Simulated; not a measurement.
BiAu:

```
Bi Au
1.0
     2.22316   -2.20095    0.00000
     2.22316    2.20095    0.00000
    -0.16568    0.00000    5.70356
Bi Au
1 1
Cartesian
  -0.0828 0.0000 2.8518
  0.0000 0.0000 0.0000
```

The cell comes from a database or a generator and needn't be the stable form of this composition.

Base run:

- Program: an electronic-structure code
- Functional: PBE
- Potentials or basis: all-electron LAPW, scalar-relativistic
- Cutoff: 255 eV
- Density cutoff: 1020 eV
- Basis error allowed: 0.001 eV/atom
- k mesh: 9 × 9 × 5
- Occupations: fermi-dirac, width 0.05 eV
- Spin: no spin polarisation

Its results: pressure 0.1 GPa.

The run is repeated on the same cell with these changes: functional from PBE to revPBE. What comes out?

Pressure 1.6 GPa.

revPBE binds less tightly than PBE, so the same cell stands under more pressure.

Not every run made on this cell is shown here.

Wall-clock times with 2 atoms in the input: PBE band structure, 71 s; revPBE band structure, 71 s. They ran on one thread of Arm Neoverse V1. The times give a sense of scale, and aren't a controlled comparison. The hosts were shared, so the times are rough. The program was a development build.
